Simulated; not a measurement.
A plane-wave run on SrPd2

The input, for the program (plane waves, PAW):

```yaml
crystal:
  lattice:
    - [0.0, 3.883349, 3.883349]
    - [3.883349, 0.0, 3.883349]
    - [3.883349, 3.883349, 0.0]
  atoms:
    - { symbol: Pd, position: [0.625, 0.625, 0.625] }
    - { symbol: Pd, position: [0.125, 0.625, 0.625] }
    - { symbol: Pd, position: [0.625, 0.625, 0.125] }
    - { symbol: Pd, position: [0.625, 0.125, 0.625] }
    - { symbol: Sr, position: [0.0, 0.0, 0.0] }
    - { symbol: Sr, position: [0.25, 0.25, 0.25] }
  symmetry: { tolerance: 0.0003 }
kpoints:
  mp_grid: { grid: [8, 8, 8], shift: [0, 0, 0] }
  band_path:
    path:
      - [0.375, 0.375, 0.75]
      - [0.0, 0.0, 0.0]
      - [0.5, 0.5, 0.5]
      - [0.5, 0.25, 0.75]
      - [0.5, 0.0, 0.5]
    npoints: 13
magnetization:
  spin_polarized: false
scf:
  occupations: { method: fermi_dirac }
  lower_state_search: "off"
  max_iter: 200
hamiltonian:
  pseudopotentials: { kind: paw }
  xc: pbe
basis:
  ecutwfc: 420
  fft_grid_basis: typed
output:
  forces: true
  stress: true
  eigenvalues: true
  bader: true
  populations: true
  elf: true
  write_potential: true
  volumetric_format: npy
  dos:
    e_range: [-12, 8]
    de: 0.05
    projected: { site_lists: { Pd: [Pd], Sr: [Sr] } }
checkpoint:
  read: saved_state
```

The saved state is an earlier solution for the same cell, perhaps on another mesh. 

Parts of the output:

```
SCF iter   1: F=—  Δρ=3.55e-3  dr2=1.26e-2
SCF iter   2: F=—  Δρ=1.52e-3  dr2=2.07e-3
SCF iter   3: F=—  Δρ=2.76e-4  dr2=7.69e-5
SCF iter   4: F=—  Δρ=6.61e-5  dr2=3.97e-6
SCF iter   5: F=—  Δρ=1.13e-5  dr2=1.56e-7
SCF iter   6: F=-34983.5776 eV  Δρ=3.91e-6  dr2=3.57e-8
Free energy (F): -34983.5776 eV
Harris-Foulkes:  -34983.5776 eV  (|F-HF|=2.56e-8)
Internal energy: -34983.4888 eV  (E = F + TS)
E sigma→0 (E₀):  -34983.5332 eV
Entropy (-TS):   -0.0888 eV (-14.799 meV/atom)
Fermi energy:    15.2869 eV
--- Per-component energies (eV) ---
  E_band       = -928.7791
  E_kinetic    = 2560.6280
  E_local      = -10947.1573  (includes V_loc(G=0)·N_el)
  E_nonlocal   = 1270.6244
  E_hartree    = 4384.1424
  E_xc         = -1027.0521
  E_vxc        = -1178.0801  (∫ρ·V_xc dr)
  E_paw        = -20391.8533  (= ΣΔE_a)
  E_vpaw       = -1403.1019  (= ΣTr[D̂ρ^β])
  E_aug_tail   = 0.0009  (compensation charges beyond the density's cutoff)
  E_ewald      = -10832.8218
  E_smearing   = -0.0888  (= −TS)
--- Stress (GPa, compression-positive) ---
        5.9328       0.0000       0.0000
        0.0000       5.9328       0.0000
        0.0000       0.0000       5.9328
  P = ⅓ Tr σ = 5.9328 GPa (59.328 kbar)
--- Bader charges: 6 sites ---
  site symbol  charge [e]  shift [e]
     0     Pd     -0.6285     0.0000
     1     Pd     -0.6285     0.0000
     2     Pd     -0.6285     0.0000
     3     Pd     -0.6285     0.0000
     4     Sr      1.2571     0.0000
     5     Sr      1.2570     0.0000
```

Origin: a database entry at a rescaled volume.

The run behind this (6 atoms in its input) took 69 s (wall time) on one thread (processor not recorded). The program was a development build.
